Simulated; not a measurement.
# ThTi₂O₆, one structure, two calculations

Cell: a COD entry, ions relaxed with PBE at fixed cell.

```cif
data_ThTi2O6
_symmetry_space_group_name_H-M 'C2/c'
_symmetry_Int_Tables_number 15
_cell_length_a 10.7990
_cell_length_b 8.5700
_cell_length_c 5.1920
_cell_angle_alpha 90.000
_cell_angle_beta 115.290
_cell_angle_gamma 90.000
loop_
_atom_site_label
_atom_site_type_symbol
_atom_site_symmetry_multiplicity
_atom_site_Wyckoff_symbol
_atom_site_fract_x
_atom_site_fract_y
_atom_site_fract_z
Th Th 4 e 0.5000 0.6884 0.7500
Ti Ti 8 f 0.2705 0.0819 0.5623
O7 O 8 f 0.3622 0.0903 0.9718
O11 O 8 f 0.8636 0.9591 0.8455
O15 O 8 f 0.6395 0.7581 0.5308
```

One atom of each set is listed; the run and its k-mesh use a cell of 18 atoms with edges of 6.89, 6.89, 5.19 Å.

First run. Method: Kohn–Sham DFT, PBE, plane waves and PAW, scalar-relativistic, 420 eV cutoff, Γ-centred 4×4×5 k-points, Fermi–Dirac smearing 0.02 eV.

```
site  V_zz (10²¹ V/m²)     η
  Th            -19.15  0.77
  Ti             -2.97  0.80
  O7              1.67  0.29
 O11              0.93  0.61
 O15              1.57  0.43
```

Second run. The same atoms and settings, except that the functional is PBEsol.

Problem. What does the second run give?

Solution. 

```tsv
site	V_zz	η	change of V_zz
Th	-19.21	0.73	-0.06
Ti	-2.94	0.79	+0.03
O7	1.61	0.29	-0.06
O11	0.87	0.71	-0.06
O15	1.53	0.32	-0.04
```

The largest change of V_zz is on O7, from 1.67 to 1.61. The whole tensor moves most on Th, by 0.37 along its most changed direction. In per cent, |V_zz| changes by 0 on Th, -1 on Ti, -6 to -3 on O (all sites that start above 0.5).

Spin–orbit coupling is left out, which shifts gradients on Th by tens of per cent.
For the first run: At this cell the principal stresses reach 5 GPa in size with PBE, which can matter for small gradients.

Run times: of two timed runs behind this (inputs of 18 atoms), the shorter took 39 s of wall time and the longer 2.9 min, on one thread of Intel Xeon Platinum 8559C (Emerald Rapids). Launch command: `dft run input.yaml --threads 1 --pin off --max-ram 3072MiB --backend cpu --events-out ev --progress --plain --runs-dir out`. The hosts were shared, so the times are rough. The program was a development build.
